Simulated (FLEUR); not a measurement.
# Sb: equation of state with r2SCAN

Sb:

```
Sb
1.0
     3.16000    0.00000    0.00000
     0.00000    3.16000    0.00000
     0.00000    0.00000    3.16000
Sb
1
Direct
  0.00000 0.00000 0.00000
```

This isn't the form of Sb at room conditions, which is rhombohedral.

```yaml
Program: FLEUR MaX-R8.1 (later development tree)
Task: equation of state
Functional: r2SCAN
Potentials_or_basis: all-electron
Basis: FLAPW
Kmax: 4.1 1/bohr
k_mesh: 8 × 8 × 8
Occupations: fermi-dirac, width 0.05 eV
Spin: no spin polarisation
Gmax: 12.7 1/bohr
Muffin-tin_radii: Sb 2.66 bohr
lmax: Sb 10
lnonsphr: Sb 10
Local_orbitals_a_species: Sb 6
```

```
Equilibrium volume : 29.69 Å³/atom (rough: see the caveat)
Bulk modulus       : 62 GPa (rough)
```

Energy against volume, from the lowest point:
```
volume (Å³/atom)  energy (meV/atom)
          29.661               0.00
          30.292               2.22
          31.554              20.11
          32.817              52.58
          33.448              73.31
```

Caveat: the minimum lies near or beyond the end of the volumes run; the meta-GGA is that of a development version, with a GGA for the radial functions and cores and without core tails. The run has no spin-orbit coupling, so splittings on Sb are missing.
